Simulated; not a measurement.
# SiO2: random displacements

The calculation used an electronic-structure code, DFT PBEsol, scalar-relativistic, plane waves, PAW. The runs took a 420 eV cutoff, a Γ-centred 8×8×8 mesh and Gaussian smearing (0.05 eV). No spin polarisation. Energies are free energies at this smearing, counted from the undisturbed cell; pressure is positive in compression.

The undisturbed cell (as given, not relaxed at this level; this form isn't the usual structure):

```
Si O
1.0
    -2.37405    2.37405    3.74400
     2.37405   -2.37405    3.74400
     2.37405    2.37405   -3.74400
Si O
2 4
Direct
  0.00000 0.00000 0.00000
  0.75000 0.25000 0.50000
  0.99838 0.62500 0.87338
  0.37500 0.24838 0.37338
  0.75162 0.12500 0.12662
  0.87500 0.00162 0.62662
```

The atoms are displaced (Å, in the unstrained cell):

```
atom ux uy uz
 Si1   0.018   0.013   0.005
 Si2   0.009  -0.003   0.032
  O3  -0.006   0.003  -0.057
  O4  -0.010  -0.011   0.005
  O5  -0.051   0.005  -0.037
  O6   0.039  -0.007   0.053
```

Strain (Voigt, engineering shear): (0.0011, -0.0024, -0.0083, -0.0275, 0.0022, 0.0108).

Task: What are the energy change, the stress and the forces?

Result: ΔE = 45.6 meV/atom; stress (xx, yy, zz, yz, xz, xy; compression positive) (6.48, 5.08, 3.63, 8.43, 1.54, -0.14) GPa; gap on the mesh 5.94 eV.
| atom | Fx (eV/Å) | Fy | Fz |
| --- | --- | --- | --- |
| Si1 | -2.44 | -1.39 | 0.16 |
| Si2 | -1.69 | -0.24 | -0.87 |
| O3 | 2.32 | 0.18 | 2.57 |
| O4 | 0.59 | 0.39 | 0.30 |
| O5 | 1.39 | -0.43 | -0.73 |
| O6 | -0.17 | 1.49 | -1.44 |

Cost: 1 run of about 0.72 core-minutes, on Arm Neoverse V2 (shared hosts).